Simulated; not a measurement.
# SnSeS: from a guess to a relaxed structure

Aim: relax a trial structure of SnSeS and see where it ends.

Program: an electronic-structure code. Level of theory: DFT PBE, scalar-relativistic, plane waves, PAW. These are calculated values, not measurements.

## Step 1: The system as given

It takes space group P3m1 (No. 156, trigonal). Conventional cell: a = 3.760 Å, b = 3.760 Å, c = 6.364 Å, α = 90.00°, β = 90.00°, γ = 120.00°. Sn (site symmetry 3m) is surrounded by 3 S at 2.61 Å and 3 Se at 2.69 Å. Se (site symmetry 3m) has 3 Sn at 2.69 Å as nearest neighbours. S (site symmetry 3m) is surrounded by 3 Sn at 2.61 Å.

As a file:

```cif
data_structure
_symmetry_space_group_name_H-M 'P 1'
_symmetry_Int_Tables_number 1
_cell_length_a 3.7602
_cell_length_b 3.7602
_cell_length_c 6.3640
_cell_angle_alpha 90.000
_cell_angle_beta 90.000
_cell_angle_gamma 120.000
_cell_volume 77.93
loop_
_atom_site_label
_atom_site_type_symbol
_atom_site_fract_x
_atom_site_fract_y
_atom_site_fract_z
_atom_site_occupancy
Sn1 Sn 0.33333 0.66667 0.00765 1
Se1 Se 0.00000 0.00000 0.75771 1
S1 S 0.66667 0.33333 0.23464 1
```

The start is a polymorph listed in a database, not an invented cell.

## Step 2: Probe: one point on a coarse mesh

File input.yaml:

```yaml
crystal:
  lattice:
    - [3.76020268, 0.0, 0.0]
    - [-1.88010134, 3.25643105, 0.0]
    - [0.0, 0.0, 6.36402512]
  atoms:
    - { symbol: Sn, position: [0.33333333, 0.66666667, 0.00764606] }
    - { symbol: Se, position: [0.0, 0.0, 0.7577104] }
    - { symbol: S, position: [0.66666667, 0.33333333, 0.23464455] }
basis:
  ecutwfc: 420
kpoints:
  mp_grid: { grid: [6, 6, 4] }
hamiltonian:
  xc: pbe
scf:
  occupations: { method: gaussian, width: 0.1 }
  lower_state_search: "off"
output:
  forces: true
  stress: true
  eigenvalues: true
```

The run is started by

```console
$ dft run input.yaml --threads 1 --pin off --max-ram 2560MiB --backend cpu --events-out ev --progress --plain --runs-dir out
```

The program printed, shortened:

```text
[...]
SCF converged after 6 iterations
Free energy (F): -12396.371324 eV
[...]
E sigma→0 (E₀):  -12396.371324 eV
Fermi energy:    6.934364 eV
[...]
--- Forces (eV/Å), atoms counted from 1 ---
  atom   1  Sn     0.00000000    -0.00000000     0.02307554
  atom   2  Se     0.00000000    -0.00000000    -0.25148710
  atom   3  S      0.00000000     0.00000000     0.22845183
[...]
--- Stress (GPa, compression-positive) ---
        1.947453       0.000000       0.000000
        0.000000       1.947453       0.000000
        0.000000       0.000000       2.120597
  P = ⅓ Tr σ = 2.0052 GPa (20.052 kbar)
--- Band table (eV; the first three rows and the last of 24) ---
  k-point 0: bands = ["-40.1006", "-40.1006", "-40.0787", "-40.0787", "-40.0698", "-14.6828", "-14.6828", "-14.6486", "-14.6300", "-14.6300", "-7.2380", "-5.5370", "0.7671", "5.5022", "5.5022", "6.1203", "6.3942", "6.3942", "7.7962", "9.7488", "11.3445", "11.3445"]
[...]
```

Wall time 1.9 s (1 thread of Intel Xeon 6975P-C (Granite Rapids), shared host); peak memory 0.4 GiB.

Read-out: pressure 2.0 GPa, largest force 0.25 eV/Å, gap on this mesh 0.99 eV. The relaxation goes to the converged mesh at once.

## Step 3: Final relaxation

input.yaml: that of step 2 with these lines changed.

```diff
@@ -12,3 +12,3 @@
 kpoints:
-  mp_grid: { grid: [6, 6, 4] }
+  mp_grid: { grid: [12, 12, 4] }
 hamiltonian:
@@ -16,4 +16,3 @@
 scf:
-  occupations: { method: gaussian, width: 0.1 }
-  lower_state_search: "off"
+  occupations: { method: gaussian, width: 0.02 }
 output:
@@ -22 +21,6 @@
   eigenvalues: true
+relax:
+  adjacent_minimum: "off"
+  f_tol: 0.01
+  max_steps: 80
+  cell: { stress_tol: 0.05 }
```

The run is started by

```console
$ dft run input.yaml --threads 1 --pin off --max-ram 2560MiB --backend cpu --events-out ev --progress --plain --runs-dir out
```

The program printed:

```text
Warning: RAYON_NUM_THREADS=1 ignored (pool sized by the plan → 1); use --threads N
Engine: dft, x86_64-unknown-linux-gnu
Pseudopotentials: kind: paw
Pseudopotential: Sn, paw, valence charge 14, recommended cutoff 420 eV (normal), Sn.paw
Pseudopotential: Se, paw, valence charge 16, recommended cutoff 420 eV (normal), Se.paw
Pseudopotential: S, paw, valence charge 6, recommended cutoff 420 eV (normal), S.paw
Functional definition: PBE
  parameter kappa = 0.804
  parameter beta = 0.06672455060314922
  exchange = pbe_x(kappa = kappa, mu = beta*pi^2/3)
  correlation = pbe_c(beta = beta)
Crystal: 3 atoms, lattice volume = 77.926 Å³
Basis set: ecut = 420 eV, 1533 PW (Γ), exchange–correlation on 54×54×90 points (8 copies of the dense FFT grid, shifted against one another)
Bands: 22, of which v1, the nominal top of the filled ones, is band 18 counted from 1 (17 counted from 0)
Symmetry: 6 space group operations
Space group: P3m1 (ITA 156), of the structure as read, at distance tolerance 4.3e-5 Å
k-points: 69 of 576 (time reversal used)
Non-local potential: Sn, projectors of the file, l = 0: 2, l = 1: 2, l = 2: 2, l = 3: 2
Non-local potential: Se, projectors of the file, l = 0: 2, l = 1: 2, l = 2: 3, l = 3: 1
Non-local potential: S, projectors of the file, l = 0: 2, l = 1: 2, l = 2: 2
PAW form: soft (Blöchl's): semilocal exchange-correlation on the pseudo side does not see the compensation charge
PAW one-centre angular grid: Sn, 590 points (default); XC on 64 Gauss nodes
PAW one-centre angular grid: Se, 590 points (default); XC on 64 Gauss nodes
PAW one-centre angular grid: S, 110 points (default); XC on 64 Gauss nodes
Initial density: superposition of atomic densities (neutral atoms: chi_scale 0, normalization atom), corrected by the library's trained network
Initial wavefunctions: pseudopotential atomic-orbital guess
Functional: x = pbe(κ = 0.804, μ = 0.2195149727645171), c = pbe(β = 0.06672455060314922)
SCF iter   1: F=—  HF=-12396.381502 eV  |F-HF|=—  |Δ(HF+E_count)|=         —  Δρ=1.55e-3  dr2=4.18e-3  ethr=1.77e-3  ⟨swp⟩=6.4  Hψ=7642  notcnv=0
preconditioner: auto → Resta (q_TF=auto, 2.399 Å⁻¹)  ε∞=2.9  [insulator: Δε(μ)=1.019 eV  Ē_g=15.756 eV  σ=0.020 eV  W_gap=1.00  n_scr=22 (ndim 8)  ℏωp=21.4 eV  f_vac=0.101  D(μ)=0.00/eV (n_scr^D=0)  ε∞_Penn≈2.9]
SCF iter   2: F=—  HF=-12396.379967 eV  |F-HF|=—  |Δ(HF+E_count)|=   1.54e-3  Δρ=6.82e-4  dr2=2.22e-4  ethr=1.16e-5  ⟨swp⟩=2.7  Hψ=3348  notcnv=0
SCF iter   3: F=—  HF=-12396.380046 eV  |F-HF|=—  |Δ(HF+E_count)|=   7.93e-5  Δρ=3.72e-4  dr2=6.20e-5  ethr=6.16e-7  ⟨swp⟩=2.0  Hψ=2760  notcnv=0
SCF iter   4: F=—  HF=-12396.380038 eV  |F-HF|=—  |Δ(HF+E_count)|=   8.48e-6  Δρ=9.73e-5  dr2=4.66e-6  ethr=1.72e-7  ⟨swp⟩=2.0  Hψ=1967  notcnv=0
SCF iter   5: F=—  HF=-12396.380043 eV  |F-HF|=—  |Δ(HF+E_count)|=   5.14e-6  Δρ=1.77e-5  dr2=3.09e-7  ethr=1.30e-8  ⟨swp⟩=2.0  Hψ=2079  notcnv=0
SCF iter   6: F=-12396.380043 eV  HF=-12396.380043 eV  |F-HF|=6.91e-8  |Δ(HF+E_count)|=   4.01e-7  Δρ=6.96e-6  dr2=4.92e-8  ethr=2.78e-10  ⟨swp⟩=6.0  Hψ=6385  notcnv=0
SCF 1 converged in 6 iterations: F = -12396.380043 eV  dr2 = 4.92e-8
relax step   1: F+E_penalty+E_count = -12396.38004328 eV  Δ(F+E_penalty+E_count) = +0.000e0 eV  max|allowed force component| = 2.629e-1 eV/Å  Δτ_max = 0.0000 Å  P = +1.970 GPa  Ω = 77.926 Å³  (6 SCF iters, dr2 threshold 1.00e-7 eV, accepted)
Crystal: 3 atoms, lattice volume = 81.091 Å³
Basis set: ecut = 420 eV, 1581 PW (Γ), exchange–correlation on 54×54×90 points (8 copies of the dense FFT grid, shifted against one another)
Initial density: handed on by an earlier stage of this run
Initial wavefunctions: those handed on with the density
iter 1 solved again at ethr=2.13e-5 eV; its pass at ethr=3.10e-3 eV (dr2=7.69e-3 eV) is discarded
SCF iter   1: F=—  HF=-12396.383938 eV  |F-HF|=—  |Δ(HF+E_count)|=         —  Δρ=2.50e-3  dr2=7.52e-3  ethr=2.13e-5  ⟨swp⟩=1.7  Hψ=8880  notcnv=0
preconditioner: auto → Resta (q_TF=auto, 2.383 Å⁻¹)  ε∞=2.8  [insulator: Δε(μ)=0.771 eV  Ē_g=15.500 eV  σ=0.020 eV  W_gap=1.00  n_scr=22 (ndim 8)  ℏωp=21.0 eV  f_vac=0.109  D(μ)=0.00/eV (n_scr^D=0)  ε∞_Penn≈2.8]
SCF iter   2: F=—  HF=-12396.382283 eV  |F-HF|=—  |Δ(HF+E_count)|=   1.66e-3  Δρ=1.22e-3  dr2=1.25e-3  ethr=2.09e-5  ⟨swp⟩=2.0  Hψ=2051  notcnv=0
SCF iter   3: F=—  HF=-12396.382138 eV  |F-HF|=—  |Δ(HF+E_count)|=   1.45e-4  Δρ=4.09e-4  dr2=2.32e-4  ethr=3.48e-6  ⟨swp⟩=2.5  Hψ=2158  notcnv=0
SCF iter   4: F=—  HF=-12396.382087 eV  |F-HF|=—  |Δ(HF+E_count)|=   5.05e-5  Δρ=1.31e-4  dr2=1.65e-5  ethr=6.46e-7  ⟨swp⟩=2.0  Hψ=2745  notcnv=0
SCF iter   5: F=—  HF=-12396.382097 eV  |F-HF|=—  |Δ(HF+E_count)|=   9.71e-6  Δρ=5.15e-5  dr2=1.91e-6  ethr=4.57e-8  ⟨swp⟩=2.0  Hψ=2760  notcnv=0
SCF iter   6: F=-12396.382100 eV  HF=-12396.382100 eV  |F-HF|=2.21e-7  |Δ(HF+E_count)|=   2.77e-6  Δρ=1.29e-5  dr2=1.68e-7  ethr=8.33e-10  ⟨swp⟩=6.2  Hψ=7275  notcnv=0
SCF 2 converged in 6 iterations: F = -12396.382100 eV  dr2 = 1.68e-7
relax step   2: F+E_penalty+E_count = -12396.38209975 eV  Δ(F+E_penalty+E_count) = -2.056e-3 eV  max|allowed force component| = 4.273e-1 eV/Å  Δτ_max = 0.0246 Å  P = -1.217 GPa  Ω = 81.091 Å³  energy of the carried Pulay correction = -7.010e-4 eV  (6 SCF iters, dr2 threshold 3.00e-7 eV, accepted)
Crystal: 3 atoms, lattice volume = 82.125 Å³
Basis set: ecut = 420 eV, 1629 PW (Γ), exchange–correlation on 54×54×90 points (8 copies of the dense FFT grid, shifted against one another)
iter 1 solved again at ethr=2.55e-5 eV; its pass at ethr=3.10e-3 eV (dr2=9.19e-3 eV) is discarded
SCF iter   1: F=—  HF=-12396.396210 eV  |F-HF|=—  |Δ(HF+E_count)|=         —  Δρ=3.15e-3  dr2=8.56e-3  ethr=2.55e-5  ⟨swp⟩=2.0  Hψ=9441  notcnv=0
preconditioner: auto → Resta (q_TF=auto, 2.378 Å⁻¹)  ε∞=2.8  [insulator: Δε(μ)=0.972 eV  Ē_g=15.604 eV  σ=0.020 eV  W_gap=1.00  n_scr=22 (ndim 8)  ℏωp=20.9 eV  f_vac=0.130  D(μ)=0.00/eV (n_scr^D=0)  ε∞_Penn≈2.8]
SCF iter   2: F=—  HF=-12396.393730 eV  |F-HF|=—  |Δ(HF+E_count)|=   2.48e-3  Δρ=1.47e-3  dr2=1.55e-3  ethr=2.38e-5  ⟨swp⟩=2.0  Hψ=2090  notcnv=0
SCF iter   3: F=—  HF=-12396.393357 eV  |F-HF|=—  |Δ(HF+E_count)|=   3.73e-4  Δρ=3.18e-4  dr2=1.22e-4  ethr=4.30e-6  ⟨swp⟩=2.0  Hψ=2650  notcnv=0
SCF iter   4: F=—  HF=-12396.393318 eV  |F-HF|=—  |Δ(HF+E_count)|=   3.93e-5  Δρ=1.17e-4  dr2=1.41e-5  ethr=3.38e-7  ⟨swp⟩=2.6  Hψ=2438  notcnv=0
SCF iter   5: F=—  HF=-12396.393322 eV  |F-HF|=—  |Δ(HF+E_count)|=   4.07e-6  Δρ=3.46e-5  dr2=1.80e-6  ethr=3.91e-8  ⟨swp⟩=2.6  Hψ=2815  notcnv=0
SCF iter   6: F=-12396.393323 eV  HF=-12396.393323 eV  |F-HF|=1.19e-7  |Δ(HF+E_count)|=   7.47e-7  Δρ=1.21e-5  dr2=2.34e-7  ethr=8.33e-10  ⟨swp⟩=6.0  Hψ=7162  notcnv=0
SCF 3 converged in 6 iterations: F = -12396.393323 eV  dr2 = 2.34e-7
relax step   3: F+E_penalty+E_count = -12396.39332305 eV  Δ(F+E_penalty+E_count) = -1.122e-2 eV  max|allowed force component| = 6.673e-2 eV/Å  Δτ_max = 0.0556 Å  P = -0.221 GPa  Ω = 82.125 Å³  energy of the carried Pulay correction = -9.240e-4 eV  (6 SCF iters, dr2 threshold 3.00e-7 eV, accepted)
[... 10 lines left out ...]
relax step   4: F+E_penalty+E_count = -12396.39820506 eV  Δ(F+E_penalty+E_count) = -4.882e-3 eV  max|allowed force component| = 1.447e-2 eV/Å  Δτ_max = 0.0187 Å  P = -0.084 GPa  Ω = 82.957 Å³  energy of the carried Pulay correction = -1.101e-3 eV  (5 SCF iters, dr2 threshold 3.00e-7 eV, accepted)
[... 11 lines left out ...]
relax step   5: F+E_penalty+E_count = -12396.39972306 eV  Δ(F+E_penalty+E_count) = -1.518e-3 eV  max|allowed force component| = 9.549e-3 eV/Å  Δτ_max = 0.0280 Å  P = +0.107 GPa  Ω = 84.219 Å³  energy of the carried Pulay correction = -1.367e-3 eV  (6 SCF iters, dr2 threshold 1.38e-7 eV, accepted)
[... 11 lines left out ...]
relax step   6: F+E_penalty+E_count = -12396.39986264 eV  Δ(F+E_penalty+E_count) = -1.396e-4 eV  max|allowed force component| = 4.615e-3 eV/Å  Δτ_max = 0.0135 Å  P = +0.067 GPa  Ω = 85.038 Å³  energy of the carried Pulay correction = -1.537e-3 eV  (6 SCF iters, dr2 threshold 3.16e-8 eV, accepted)
[... 11 lines left out ...]
relax step   7: F+E_penalty+E_count = -12396.39986402 eV  Δ(F+E_penalty+E_count) = -1.379e-6 eV  max|allowed force component| = 7.385e-4 eV/Å  Δτ_max = 0.0065 Å  P = +0.007 GPa  Ω = 85.496 Å³  energy of the carried Pulay correction = -1.632e-3 eV  (6 SCF iters, dr2 threshold 1.82e-8 eV, accepted)
[... 13 lines left out ...]
relax step   8: F+E_penalty+E_count = -12396.39981225 eV  Δ(F+E_penalty+E_count) = +5.177e-5 eV  max|allowed force component| = 1.899e-3 eV/Å  Δτ_max = 0.0065 Å  P = +0.005 GPa  Ω = 85.873 Å³  energy of the carried Pulay correction = -1.709e-3 eV  (8 SCF iters, accepted)
Basis set: ecut = 420 eV, 1691 PW (Γ), exchange–correlation on 54×54×96 points (8 copies of the dense FFT grid, shifted against one another)
Initial wavefunctions: pseudopotential atomic-orbital guess (no wavefunctions were taken with the density)
iter 1 solved again at ethr=1.73e-7 eV; its pass at ethr=3.10e-3 eV (dr2=6.22e-5 eV) is discarded
SCF iter   1: F=—  HF=-12396.392298 eV  |F-HF|=—  |Δ(HF+E_count)|=         —  Δρ=6.49e-4  dr2=9.87e-6  ethr=1.73e-7  ⟨swp⟩=3.2  Hψ=11540  notcnv=0
preconditioner: auto → Resta (q_TF=auto, 2.360 Å⁻¹)  ε∞=2.7  [insulator: Δε(μ)=0.917 eV  Ē_g=15.625 eV  σ=0.020 eV  W_gap=1.00  n_scr=22 (ndim 8)  ℏωp=20.4 eV  f_vac=0.181  D(μ)=0.00/eV (n_scr^D=0)  ε∞_Penn≈2.7]
SCF iter   2: F=—  HF=-12396.399017 eV  |F-HF|=—  |Δ(HF+E_count)|=   6.72e-3  Δρ=3.27e-4  dr2=2.29e-6  ethr=2.74e-8  ⟨swp⟩=3.1  Hψ=2555  notcnv=0
SCF iter   3: F=—  HF=-12396.401867 eV  |F-HF|=—  |Δ(HF+E_count)|=   2.85e-3  Δρ=3.85e-5  dr2=2.10e-7  ethr=6.35e-9  ⟨swp⟩=2.4  Hψ=2123  notcnv=0
SCF iter   4: F=—  HF=-12396.401907 eV  |F-HF|=—  |Δ(HF+E_count)|=   4.03e-5  Δρ=6.43e-6  dr2=2.78e-8  ethr=5.83e-10  ⟨swp⟩=2.2  Hψ=2226  notcnv=0
SCF iter   5: F=—  HF=-12396.401908 eV  |F-HF|=—  |Δ(HF+E_count)|=   6.67e-7  Δρ=1.59e-6  dr2=2.46e-9  ethr=7.72e-11  ⟨swp⟩=2.0  Hψ=2757  notcnv=0
SCF iter   6: F=—  HF=-12396.401908 eV  |F-HF|=—  |Δ(HF+E_count)|=   2.26e-8  Δρ=5.50e-7  dr2=3.40e-10  ethr=6.82e-12  ⟨swp⟩=2.0  Hψ=1981  notcnv=0
SCF iter   7: F=—  HF=-12396.401908 eV  |F-HF|=—  |Δ(HF+E_count)|=   1.20e-9  Δρ=1.40e-7  dr2=3.02e-11  ethr=1.00e-12  ⟨swp⟩=2.5  Hψ=2401  notcnv=0
SCF iter   8: F=-12396.401908 eV  HF=-12396.401908 eV  |F-HF|=5.46e-12  |Δ(HF+E_count)|=  1.35e-10  Δρ=3.46e-8  dr2=1.48e-12  ethr=1.00e-12  ⟨swp⟩=6.0  Hψ=6502  notcnv=0
SCF 9 converged in 8 iterations: F = -12396.401908 eV  dr2 = 1.48e-12
relax step   9: F+E_penalty+E_count = -12396.40190817 eV  Δ(F+E_penalty+E_count) = -2.096e-3 eV  max|allowed force component| = 5.335e-4 eV/Å  Δτ_max = 0.0000 Å  P = +0.007 GPa  Ω = 85.873 Å³  stress off target by 3.40e-2 GPa  SCF on the basis re-selected at this cell (its energy is not comparable with the rows above)  (8 SCF iters)
basis re-selected at this cell: Δ(F+E_penalty+E_count) = -2.096e-3 eV, ΔP = +0.002 GPa vs the last step (what re-selecting the basis moved, of the pressure what is left beyond the Pulay correction that the steps carried, after the strain that the cell walked since its last selection, with what the two solves' SCF thresholds leave and, on support functions, any second-order correction that the steps lacked; it is no measure of the basis error at this ecutwfc). The dense FFT grid was sized anew with the basis: this SCF ran on 27×27×48 points, the steps before it on 27×27×45, so part of this shift can come from that change (see relax.cell in the input reference). This SCF's stress stands 3.40e-2 GPa from its target on what of the cell is left free (relax.cell.stress_tol is 5.00e-2 GPa) and its largest allowed force component is 5.33e-4 eV/Å (relax.f_tol is 1.00e-2 eV/Å): within both
SCF converged after 8 iterations
Free energy (F): -12396.401908 eV
Harris-Foulkes:  -12396.401908 eV  (|F-HF|=5.46e-12)
Internal energy: -12396.401908 eV  (E = F + TS)
E sigma→0 (E₀):  -12396.401908 eV
Fermi energy:    5.721074 eV
--- Per-component energies (eV) ---
  E_band       = -565.656546
  E_kinetic    = 410.948328
  E_local      = -4903.446504  (includes V_loc(G=0)·N_el)
  E_nonlocal   = -597.897805
  E_hartree    = 2476.650288
  E_xc         = -581.444102
  E_vxc        = -278.883129  (∫ρ·V_xc dr)
  E_paw        = -6653.306435  (= ΣΔE_a)
  E_vpaw       = -149.677395  (= ΣTr[D̂ρ^β])
  E_aug_tail   = -0.000608  (compensation charges beyond the density's cutoff)
  E_ewald      = -2547.905069
  E_smearing   = -0.000000  (= −TS)
  E_closure    = 0.000000  (closes the sum)
  Σ components = -12396.401908   (vs F -12396.401908, Δ=0.00e0)
--- Forces (eV/Å), atoms counted from 1 ---
  atom   1  Sn    -0.00000000    -0.00000000     0.00010072
  atom   2  Se     0.00000000    -0.00000000    -0.00053339
  atom   3  S      0.00000000     0.00000000     0.00043293
  max |Σ_I F_I| component: 2.60e-7 eV/Å
--- Stress (GPa, compression-positive) ---
       -0.006195      -0.000000       0.000000
       -0.000000      -0.006195       0.000000
        0.000000      -0.000000       0.034022
  P = ⅓ Tr σ = 0.0072 GPa (0.072 kbar)
--- Band table (eV; the first three rows and the last of 69) ---
  k-point 0: bands = ["-41.2770", "-41.2770", "-41.2539", "-41.2539", "-41.2447", "-15.8453", "-15.8453", "-15.8136", "-15.7975", "-15.7975", "-8.2042", "-6.6833", "-0.2388", "4.3654", "4.3654", "4.6389", "5.2479", "5.2479", "6.6005", "8.5504", "10.0834", "10.0834"]
  k-point 1: bands = ["-41.2770", "-41.2770", "-41.2539", "-41.2539", "-41.2447", "-15.8453", "-15.8453", "-15.8136", "-15.7975", "-15.7975", "-8.1872", "-6.7193", "-0.1021", "4.1752", "4.3629", "4.3629", "5.2555", "5.2555", "7.0007", "8.5470", "10.0533", "10.0533"]
  k-point 2: bands = ["-41.2770", "-41.2770", "-41.2539", "-41.2539", "-41.2447", "-15.8453", "-15.8453", "-15.8136", "-15.7975", "-15.7975", "-8.1696", "-6.7558", "0.0486", "3.7894", "4.3603", "4.3603", "5.2632", "5.2632", "7.3123", "8.5394", "10.0237", "10.0237"]
  k-point 68: bands = ["-41.2767", "-41.2766", "-41.2540", "-41.2540", "-41.2443", "-15.8612", "-15.8591", "-15.7974", "-15.7968", "-15.7797", "-6.2340", "-6.1708", "-1.7992", "1.4418", "1.6564", "1.9763", "4.4964", "4.6483", "7.4417", "10.3563", "10.4379", "11.8401"]
--- Relaxed structure (8 steps of the walk, 8 accepted, 1 SCFs on fresh bases) ---
  F+E_penalty+E_count = -12396.40190817 eV   max|allowed force component| = 5.335e-4 eV/Å   (the final SCF, on the basis selected at the relaxed cell)
  cell:  # Å, volume = 85.8735 Å³
    - [3.7880743933577707, 1.8085011472372622e-33, -3.6170022944745243e-33]
    - [-1.8940371966788854, 3.280568656073156, -2.6383241705816613e-32]
    - [-6.121662952710961e-33, -5.509496657439866e-32, 6.910213876101056]
  atoms:
    - { symbol: Sn, position: [0.3333333333333333, 0.6666666666666666, 0.00725324220908213] }
    - { symbol: Se, position: [-1.2278545189865192e-33, -1.550843922541408e-33, 0.7740859178249043] }
    - { symbol: S, position: [0.6666666666666666, 0.3333333333333333, 0.2186618499660135] }
```

Wall time 57 s (1 thread of Intel Xeon 6975P-C (Granite Rapids), shared host); peak memory 0.48 GiB.

Relaxation path:

| step | energy from step 1 (eV/cell) | largest force component (eV/Å) | pressure (GPa) | volume (Å³) |
| --- | --- | --- | --- | --- |
| 1 | 0.0000 | 0.2629 | 1.97 | 77.93 |
| 2 | -0.0021 | 0.4273 | -1.22 | 81.09 |
| 3 | -0.0133 | 0.0667 | -0.22 | 82.12 |
| 4 | -0.0182 | 0.0145 | -0.08 | 82.96 |
| 5 | -0.0197 | 0.0095 | 0.11 | 84.22 |
| 6 | -0.0198 | 0.0046 | 0.07 | 85.04 |
| 7 | -0.0198 | 0.0007 | 0.01 | 85.50 |
| 8 | -0.0198 | 0.0019 | 0.00 | 85.87 |
| 9 | -0.0219 | 0.0005 | 0.01 | 85.87 |

Step 1 is the start. Step 9 repeats the geometry before it on a plane-wave basis chosen anew for that cell, so its energy need not be comparable with the rows above.

|  | before | after | change |
| --- | --- | --- | --- |
| a (Å) | 3.760 | 3.788 | +0.7 % |
| b (Å) | 3.760 | 3.788 | +0.7 % |
| c (Å) | 6.364 | 6.910 | +8.6 % |
| volume (Å³/atom) | 25.98 | 28.62 | +10.2 % |
| shortest distance (Å) | 2.608 | 2.630 | +0.9 % |
| space group (0.01 Å) | P3m1 | P3m1 | same |

The end holds layers, chains or molecules that no bond joins, and this functional has no dispersion term, so the space between them comes out too large.

The run keeps the 6 symmetry operations of the start, so it could not have lowered the symmetry.

(Continued in part 2 of 2.)
